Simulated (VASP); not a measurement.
# SnS2 in VASP: notebook, part 2 of 2

VASP 6.6.1. Earlier steps stand in the parts before.

### Step 3. Single point, PBE+D3(BJ)

The input, INCAR:

```
SYSTEM = SnS2
ALGO     = Fast           ! electronic algorithm
EDIFF    = 1E-6           ! SCF threshold, eV
ENCUT    = 520            ! plane-wave cutoff, eV
GGA      = PE             ! functional
ISIF     = 2              ! what is computed and relaxed
ISMEAR   = 0              ! smearing method
IVDW     = 12             ! dispersion correction
LASPH    = .TRUE.         ! aspherical terms in the spheres
LCHARG   = .FALSE.        ! write CHGCAR
LREAL    = .FALSE.        ! projectors in reciprocal space
LWAVE    = .FALSE.        ! write WAVECAR
NBANDS   = 35             ! bands
NELM     = 80             ! most SCF steps
PREC     = Accurate       ! precision mode
SIGMA    = 0.02           ! smearing width, eV
```

The input, KPOINTS:

```
k-points
0
G
  9 9 4
  0 0 0
```

The input, POSCAR:

```
SnS2
1.0
    3.6686004725      0.0000000000      0.0000000000
   -1.8343002362      3.1771012055      0.0000000000
    0.0000000000      0.0000000000     11.6523496567
Sn S
2 4
Direct
    0.3333333333      0.6666666667      0.6250799487
    0.6666666667      0.3333333333      0.1250799487
    0.6666666667      0.3333333333      0.7518782919
    0.3333333333      0.6666666667      0.2518782919
    0.0000000000      0.0000000000     -0.0019562407
    0.0000000000      0.0000000000      0.4980437593
```

Potentials or basis: VASP PAW PBE potentials, release 64 (Sn_d, S).

Started as:

```bash
$ cat potpaw_PBE.64/Sn_d/POTCAR potpaw_PBE.64/S/POTCAR > POTCAR
$ mpirun -np 1 vasp_std > vasp.out
```

OUTCAR:

```text
SYSTEM = SnS2
   EDIFF = 1E-6
   ENCUT = 520
   GGA = PE
   ISIF = 2
   ISMEAR = 0
   IVDW = 12
   LASPH = .TRUE.
   LREAL = .FALSE.
   NELM = 80
   PREC = Accurate
 IVDW          = 12

 ion  position               nearest neighbor table
   1  0.333  0.667  0.625-   3 2.58   3 2.58   3 2.58   6 2.58   6 2.58   6 2.58
   2  0.667  0.333  0.125-   4 2.58   4 2.58   4 2.58   5 2.58   5 2.58   5 2.58
   3  0.667  0.333  0.752-   1 2.58   1 2.58   1 2.58
[... 1130 lines left out ...]
  --------------------------------------------------------------------------------------
  -------------------------------------------------------------------------------------
  Total      -0.11783    -0.11783    -0.08569    -0.00000     0.00000     0.00000
  in kB      -1.39005    -1.39005    -1.01087    -0.00000     0.00000     0.00000
  external pressure =       -1.26 kB  Pullay stress =        0.00 kB

 VOLUME and BASIS-vectors are now :
 -----------------------------------------------------------------------------
  energy-cutoff  :      520.00
  volume of cell :      135.81
      direct lattice vectors                 reciprocal lattice vectors
     3.668600473  0.000000000  0.000000000     0.272583512  0.157376164  0.000000000
    -1.834300236  3.177101206  0.000000000     0.000000000  0.314752328  0.000000000
     0.000000000  0.000000000 11.652349657     0.000000000  0.000000000  0.085819601

 POSITION                                       TOTAL-FORCE (eV/Angst)
 -----------------------------------------------------------------------------------
     -0.00000      2.11807      7.28365        -0.000000     -0.000000      0.000848
      1.83430      1.05903      1.45748        -0.000000      0.000000      0.000848
      1.83430      1.05903      8.76115        -0.000000      0.000000     -0.007577
     -0.00000      2.11807      2.93497         0.000000     -0.000000     -0.007577
      0.00000      0.00000     11.62955         0.000000      0.000000      0.006728
      0.00000      0.00000      5.80338         0.000000      0.000000      0.006728
 -----------------------------------------------------------------------------------
    total drift:                                0.000000      0.000000      0.000077

  FREE ENERGIE OF THE ION-ELECTRON SYSTEM (eV)
  ---------------------------------------------------
  free  energy   TOTEN  =       -28.2714760310 eV

  energy  without entropy=      -28.2714760310  energy(sigma->0) =      -28.27147603
```

OSZICAR:

```text
N       E                     dE             d eps       ncg     rms          rms(c)
DAV:   1     0.520229891482E+03    0.52023E+03   -0.23813E+04  2688   0.183E+03
DAV:   2     0.558042005403E+02   -0.46443E+03   -0.44518E+03  2616   0.501E+02
DAV:   3    -0.226597828394E+02   -0.78464E+02   -0.75979E+02  3023   0.170E+02
DAV:   4    -0.271689992694E+02   -0.45092E+01   -0.44675E+01  3114   0.432E+01
DAV:   5    -0.273092870223E+02   -0.14029E+00   -0.14003E+00  3503   0.795E+00    0.122E+01
RMM:   6    -0.263512056770E+02    0.95808E+00   -0.14569E+00  3177   0.660E+00    0.824E+00
RMM:   7    -0.263518468374E+02   -0.64116E-03   -0.12055E+00  3138   0.403E+00    0.223E+00
RMM:   8    -0.263098759829E+02    0.41971E-01   -0.16541E-01  3278   0.308E+00    0.344E-01
RMM:   9    -0.263095296447E+02    0.34634E-03   -0.21185E-02  3685   0.109E+00    0.128E-01
RMM:  10    -0.263101037646E+02   -0.57412E-03   -0.68887E-03  3816   0.552E-01    0.921E-02
RMM:  11    -0.263102602109E+02   -0.15645E-03   -0.13844E-03  4222   0.215E-01    0.489E-02
RMM:  12    -0.263102664817E+02   -0.62708E-05   -0.14232E-04  3682   0.754E-02    0.227E-02
RMM:  13    -0.263102693410E+02   -0.28593E-05   -0.61482E-05  3865   0.398E-02    0.752E-03
RMM:  14    -0.263102686004E+02    0.74061E-06   -0.10246E-05  3401   0.196E-02    0.187E-03
RMM:  15    -0.263102686054E+02   -0.50168E-08   -0.32415E-06  2634   0.939E-03
   1 F= -.28271476E+02 E0= -.28271476E+02  d E =-.371353E-13
```

Run time: 1.9 min. Hardware: 1 thread of AMD EPYC 9R45 (Zen 5), shared host; peak memory 0.29 GiB.

What came out:

```
Free energy                : -28.2715 eV
Pressure                   : -0.1 GPa
Largest force              : 0.008 eV/Å
Band gap on the k mesh     : 1.16 eV, indirect (least direct gap 1.48 eV)
Dispersion energy per atom : -0.327 eV
```

Forces in eV/Å, atoms in the order of the input:
```
Sn   0.000  0.000  0.001
Sn   0.000  0.000  0.001
S    0.000  0.000 -0.008
S    0.000  0.000 -0.008
S    0.000  0.000  0.007
S    0.000  0.000  0.007
```

Caveat: spin-orbit coupling is left out, which moves the levels of the heavy elements; an odd mesh through Γ misses points on the zone boundary, where band edges often lie.
